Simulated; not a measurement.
InGaP2: the effect of functional

InGaP2:

```
CELL_PARAMETERS angstrom
1.98599 1.14661 6.49891
-1.98599 1.14661 6.49891
0.00000 -2.29322 6.49891
ATOMIC_POSITIONS crystal
In 0.49975 0.49975 0.49975
Ga 0.99978 0.99978 0.99978
P 0.37004 0.37004 0.37004
P 0.88043 0.88043 0.88043
```

The cell comes from a database or a generator and needn't be the stable form of this composition.

The cell isn't the ideal one: volume scaled by 0.94.

Alike in all runs:

* Program: an electronic-structure code
* Task: single point
* Potentials or basis: all-electron LAPW, scalar-relativistic
* Cutoff: 264 eV (chosen from the basis error)
* Basis error allowed: 0.002 eV/atom
* k mesh: 8 × 8 × 8
* Occupations: fermi-dirac, width 0.05 eV
* Spin: no spin polarisation

```tsv
functional	gap on the mesh (eV)	pressure (GPa)	largest force (eV/Å)
LDA	?	?	?
PBEsol	0.81	1.9	0.14
r2SCAN	1.29	2.9	0.14
```

Q: What does the run with functional LDA give?

A: gap on the mesh 0.69 eV; pressure -0.2 GPa; largest force 0.11 eV/Å.

Caveats: spin-orbit coupling is left out, which moves the levels of the heavy elements.

A k mesh can miss the band edges.

Runs at the PBE level aren't shown here.

Wall time of the runs with 4 atoms in the input: LDA single point, 53 s; r2SCAN single point, 54 s; PBEsol single point, 55 s. They ran on 2 threads of Intel Xeon at 2.7 GHz. The times give a sense of scale, and aren't a controlled comparison. The hosts were shared, and the program was a development build.
